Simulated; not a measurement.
Input file:

```yaml
crystal:
  lattice:
    - [2.533, 0.0, 0.0]
    - [0.0, 2.533, 0.0]
    - [0.0, 0.0, 3.582]
  atoms:
    - { symbol: Fe, position: [0.0, 0.0, 0.0], spin: 4.0 }
    - { symbol: Ni, position: [0.5, 0.5, 0.5], spin: 2.0 }
basis:
  ecutwfc: 420
kpoints:
  mp_grid: { grid: [8, 8, 6] }
hamiltonian:
  xc: pbe
scf:
  occupations: { method: gaussian, width: 0.1 }
  lower_state_search: "off"
output:
  forces: true
  stress: true
  eigenvalues: true
  populations: true
magnetization:
  spin_polarized: true
```

Run as
```bash
dft run input.yaml --threads 1 --pin off --max-ram 2560MiB --backend cpu --events-out ev --progress --plain --runs-dir out
```

Computed with DFT PBE, scalar-relativistic, plane waves, PAW.

From the run's log, abridged (iterations and final results):

```
SCF iter   1: F=—  HF=-10319.951682 eV  |F-HF|=—  |Δ(HF+E_count)|=         —  Δρ=1.36e-1 (↑1.08e-1 ↓1.36e-1) dr2=2.31e0  dr2_m=2.62e0  M=3.850 μB ∫|m|=4.041 μB  β_m=0.30  ethr=3.10e-3  ⟨swp⟩=4.9  Hψ=10370  notcnv=0
SCF iter   2: F=—  HF=-10319.956400 eV  |F-HF|=—  |Δ(HF+E_count)|=   4.72e-3  Δρ=1.14e-1 (↑1.14e-1 ↓9.79e-2) dr2=1.11e0  dr2_m=2.02e0  M=3.684 μB ∫|m|=3.956 μB  β_m=0.30  ethr=3.10e-3  ⟨swp⟩=2.6  Hψ=5002  notcnv=0  defer=248
Mixer restart at iter 2: flushing history
spin-set hold released at iteration 2 (the charge has settled, or the pull on large starting moments outlasts its swing): the magnetisation degrees of freedom join the quasi-Newton model from the next iteration; the mixer history was flushed
SCF iter   3: F=—  HF=-10321.037777 eV  |F-HF|=—  |Δ(HF+E_count)|=    1.08e0  Δρ=2.15e-1 (↑8.82e-2 ↓2.15e-1) dr2=1.27e1  dr2_m=2.58e0  M=3.672 μB ∫|m|=3.895 μB  β_m=0.18  ethr=3.10e-3  ⟨swp⟩=3.3  Hψ=4914  notcnv=0  defer=247  recentre
SCF iter   4: F=—  HF=-10320.262263 eV  |F-HF|=—  |Δ(HF+E_count)|=   7.76e-1  Δρ=1.17e-1 (↑9.73e-2 ↓1.17e-1) dr2=3.97e0  dr2_m=1.40e0  M=3.563 μB ∫|m|=3.861 μB  β_m=0.04  ethr=3.10e-3  ⟨swp⟩=3.1  Hψ=5724  notcnv=0  defer=242
SCF iter   5: F=—  HF=-10320.145071 eV  |F-HF|=—  |Δ(HF+E_count)|=   1.17e-1  Δρ=7.78e-2 (↑7.08e-2 ↓7.78e-2) dr2=1.41e-1  dr2_m=1.13e0  M=3.498 μB ∫|m|=3.808 μB  β_m=0.05  ethr=3.10e-3  ⟨swp⟩=2.2  Hψ=4041  notcnv=0  defer=227
SCF iter   6: F=—  HF=-10320.268023 eV  |F-HF|=—  |Δ(HF+E_count)|=   1.23e-1  Δρ=4.54e-2 (↑4.54e-2 ↓4.38e-2) dr2=4.63e-2  dr2_m=4.04e-1  M=3.449 μB ∫|m|=3.754 μB  β_m=0.13  ethr=4.15e-4  ⟨swp⟩=2.0  Hψ=3733  notcnv=0  defer=232
SCF iter   7: F=—  HF=-10320.346833 eV  |F-HF|=—  |Δ(HF+E_count)|=   7.88e-2  Δρ=1.05e-2 (↑8.83e-3 ↓1.05e-2) dr2=2.81e-3  dr2_m=1.81e-2  M=3.377 μB ∫|m|=3.672 μB  β_m=0.25  ethr=1.36e-4  ⟨swp⟩=2.1  Hψ=4464  notcnv=0  defer=243
SCF iter   8: F=—  HF=-10320.349504 eV  |F-HF|=—  |Δ(HF+E_count)|=   2.67e-3  Δρ=4.72e-3 (↑2.13e-3 ↓4.72e-3) dr2=1.37e-3  dr2_m=2.14e-3  M=3.353 μB ∫|m|=3.645 μB  β_m=0.34  ethr=8.27e-6  ⟨swp⟩=2.2  Hψ=4420  notcnv=0  defer=243
SCF iter   9: F=—  HF=-10320.349742 eV  |F-HF|=—  |Δ(HF+E_count)|=   2.38e-4  Δρ=2.70e-3 (↑6.92e-4 ↓2.70e-3) dr2=1.36e-3  dr2_m=5.35e-4  M=3.347 μB ∫|m|=3.633 μB  β_m=0.58  ethr=4.02e-6  ⟨swp⟩=2.0  Hψ=4111  notcnv=0  defer=243
SCF iter  10: F=—  HF=-10320.349853 eV  |F-HF|=—  |Δ(HF+E_count)|=   1.10e-4  Δρ=2.15e-3 (↑2.29e-4 ↓2.15e-3) dr2=1.05e-3  dr2_m=2.37e-4  M=3.346 μB ∫|m|=3.628 μB  β_m=0.79  ethr=4.00e-6  ⟨swp⟩=1.0  Hψ=2645  notcnv=0  defer=243
SCF iter  11: F=—  HF=-10320.349854 eV  |F-HF|=—  |Δ(HF+E_count)|=   1.14e-6  Δρ=1.32e-3 (↑1.51e-4 ↓1.32e-3) dr2=4.77e-4  dr2_m=7.91e-5  M=3.346 μB ∫|m|=3.625 μB  β_m=0.89  ethr=3.08e-6  ⟨swp⟩=1.0  Hψ=2633  notcnv=0  defer=243
SCF iter  12: F=—  HF=-10320.349827 eV  |F-HF|=—  |Δ(HF+E_count)|=   2.66e-5  Δρ=5.60e-4 (↑1.13e-4 ↓5.60e-4) dr2=7.92e-5  dr2_m=1.37e-5  M=3.345 μB ∫|m|=3.624 μB  β_m=0.94  ethr=1.40e-6  ⟨swp⟩=1.0  Hψ=2640  notcnv=0  defer=243
SCF iter  13: F=—  HF=-10320.349849 eV  |F-HF|=—  |Δ(HF+E_count)|=   2.14e-5  Δρ=5.74e-5 (↑4.42e-5 ↓5.74e-5) dr2=2.69e-7  dr2_m=4.47e-7  M=3.346 μB ∫|m|=3.624 μB  β_m=0.92  ethr=2.33e-7  ⟨swp⟩=1.0  Hψ=2657  notcnv=0  defer=243
SCF iter  14: F=—  HF=-10320.349849 eV  |F-HF|=—  |Δ(HF+E_count)|=   1.92e-7  Δρ=4.56e-5 (↑2.37e-5 ↓4.56e-5) dr2=7.55e-7  dr2_m=4.94e-8  M=3.345 μB ∫|m|=3.624 μB  β_m=0.74  ethr=2.94e-10  ⟨swp⟩=8.1  Hψ=12887  notcnv=0
SCF iter  15: F=—  HF=-10320.349849 eV  |F-HF|=—  |Δ(HF+E_count)|=   5.18e-8  Δρ=2.42e-5 (↑8.05e-6 ↓2.42e-5) dr2=2.22e-7  dr2_m=1.43e-8  M=3.345 μB ∫|m|=3.624 μB  β_m=0.59  ethr=7.92e-10  ⟨swp⟩=2.0  Hψ=3439  notcnv=0
SCF iter  16: F=-10320.349849 eV  HF=-10320.349849 eV  |F-HF|=9.18e-9  |Δ(HF+E_count)|=   1.32e-8  Δρ=5.14e-6 (↑1.92e-6 ↓5.14e-6) dr2=1.01e-8  dr2_m=8.24e-10  M=3.345 μB ∫|m|=3.624 μB  ethr=2.94e-10  ⟨swp⟩=3.3  Hψ=7866  notcnv=0
SCF 1 converged in 16 iterations: F = -10320.349849 eV  dr2 = 1.01e-8
SCF converged after 16 iterations
Magnetization: 3.3454 μB (18.6727 up, 15.3273 down)
Absolute magnetization: 3.6249 μB (∫|ρ↑−ρ↓|, with the PAW one-centre terms)
Spin contamination: 0.0786 ħ² per cell (⟨S²⟩ above its minimum at these occupations)
Per-site moments (μB) at R_I (Å): [(2.71650864, 1.04483290), (0.71030755, 1.04483290)]
Free energy (F): -10320.349849 eV
Harris-Foulkes:  -10320.349849 eV  (|F-HF|=9.18e-9)
Internal energy: -10320.344718 eV  (E = F + TS)
E sigma→0 (E₀):  -10320.347283 eV
Entropy (-TS):   -0.005131 eV (-2.566 meV/atom)
Fermi energy:    17.730097 eV
--- Per-component energies (eV) ---
  E_band       = -518.409975
  E_kinetic    = 630.143747
  E_local      = -5624.258534  (includes V_loc(G=0)·N_el)
  E_nonlocal   = 855.000732
  E_hartree    = 2352.587993
  E_xc         = -202.071202
  E_vxc        = -260.307984  (∫ρ·V_xc dr)
  E_paw        = -2996.282533  (= ΣΔE_a)
  E_vpaw       = -824.161035  (= ΣTr[D̂ρ^β])
  E_aug_tail   = 0.001262  (compensation charges beyond the density's cutoff)
  E_ewald      = -5335.466184
  E_smearing   = -0.005131  (= −TS)
--- Forces (eV/Å), atoms counted from 1 ---
  atom   1  Fe     0.00000000     0.00000000     0.00000000
  atom   2  Ni     0.00000000     0.00000000     0.00000000
--- Stress (GPa, compression-positive) ---
       -2.563983       0.000000       0.000000
        0.000000      -2.563983       0.000000
        0.000000       0.000000      -2.330848
  P = ⅓ Tr σ = -2.4863 GPa (-24.863 kbar)
--- Band table (eV; the first three rows and the last of 120) ---
  k-point 0 ↑: bands = ["-85.9183", "-70.7068", "-46.3216", "-46.2309", "-46.2309", "-36.8644", "-36.5704", "-36.5704", "8.9896", "12.7780", "13.4324", "15.2421", "15.2421", "15.2718", "16.2162", "16.3336", "17.0989", "17.3109", "17.3109", "20.0950", "26.8192", "31.9997", "31.9997", "36.8268"]
  k-point 1 ↑: bands = ["-85.9183", "-70.7069", "-46.3216", "-46.2308", "-46.2308", "-36.8659", "-36.5704", "-36.5704", "9.3419", "12.8221", "13.5436", "15.1393", "15.3470", "15.3470", "16.0963", "16.3802", "17.0491", "17.1257", "17.1257", "18.5937", "28.8861", "32.5474", "32.5474", "36.8976"]
  k-point 2 ↑: bands = ["-85.9183", "-70.7068", "-46.3215", "-46.2307", "-46.2307", "-36.8689", "-36.5706", "-36.5706", "10.3443", "12.7027", "13.8509", "14.7895", "15.6509", "15.6509", "15.8031", "16.4707", "16.5047", "16.6678", "16.6678", "16.9183", "32.8304", "34.0751", "34.0751", "37.1058"]
  k-point 59 ↓: bands = ["-84.9424", "-67.5082", "-45.3931", "-45.3931", "-45.3609", "-33.7310", "-33.7310", "-33.6627", "14.5528", "15.3788", "15.3788", "15.4115", "16.3211", "16.3211", "17.0847", "18.2141", "19.0462", "20.2042", "25.8990", "25.8990", "26.0235", "26.0235", "27.7571", "27.8662"]
--- Löwdin populations: 2 sites ---
  site symbol q [e]    m [muB]
     0     Fe     15.7619     2.7657
     1     Ni     17.7790     0.6938
  spilling = 0.013502 (of n_electrons = 34.000000)
```

Self-consistency was reached.

Time: 6.8 s on 1 thread of Arm Neoverse V1 (shared host), peak memory 0.32 GiB.

The k mesh is coarse. Only parallel moments were tried here.